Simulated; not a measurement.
# Two states of GdAg$_{2}$

```
Ag Gd
1.0
     0.00000    0.00000    9.30916
    -3.72585    3.72585    0.00000
     1.86293    1.86293   -4.65458
Ag Gd
4 2
Direct
  0.32700 0.00000 0.00000
  0.82700 0.50000 0.00000
  0.17300 0.50000 0.00000
  0.67300 0.00000 0.00000
  0.00000 0.00000 0.00000
  0.50000 0.50000 0.00000
```

Level: PBE; 420 eV; 4×4×8 Γ-centred mesh; fermi-dirac occupations (width 0.1159 eV); the program, fixed geometry.

State A: Gd5 down, Gd6 up (collinear spin). State B: Gd5 up, Gd6 up (collinear spin).

**Question.** Which state is lower, and how do they differ?

**Answer.** State A is lower by 2.8 meV an atom at zero smearing; in free energy at this smearing B lies +2.2 meV an atom from A. So small a gap isn't resolved on this mesh where a state is a metal.

```json
{"state": "A", "free energy (meV/atom)": "0.0", "largest moment in a small sphere (μB)": "6.97", "net moment (μB/cell)": "0.00", "gap on mesh (eV)": "metal", "pressure (GPa)": "3.0", "largest force (eV/Å)": "0.04"}
{"state": "B", "free energy (meV/atom)": "2.2", "largest moment in a small sphere (μB)": "6.94", "net moment (μB/cell)": "14.16", "gap on mesh (eV)": "metal", "pressure (GPa)": "3.0", "largest force (eV/Å)": "0.03"}
```

Origin: a database entry at a rescaled volume. Caveats: the k mesh is coarse if the cell is a metal; f shells without a U or exact exchange are poorly placed.

Of two timed runs behind this (inputs of 6 atoms), the shorter took 4.4 min of wall time and the longer 5.3 min, on one thread (processor not recorded). Launch command: `dft run input.yaml --threads 1 --pin off --max-ram 2560MiB --backend cpu --events-out ev --progress --plain --runs-dir out`. The program was a development build.
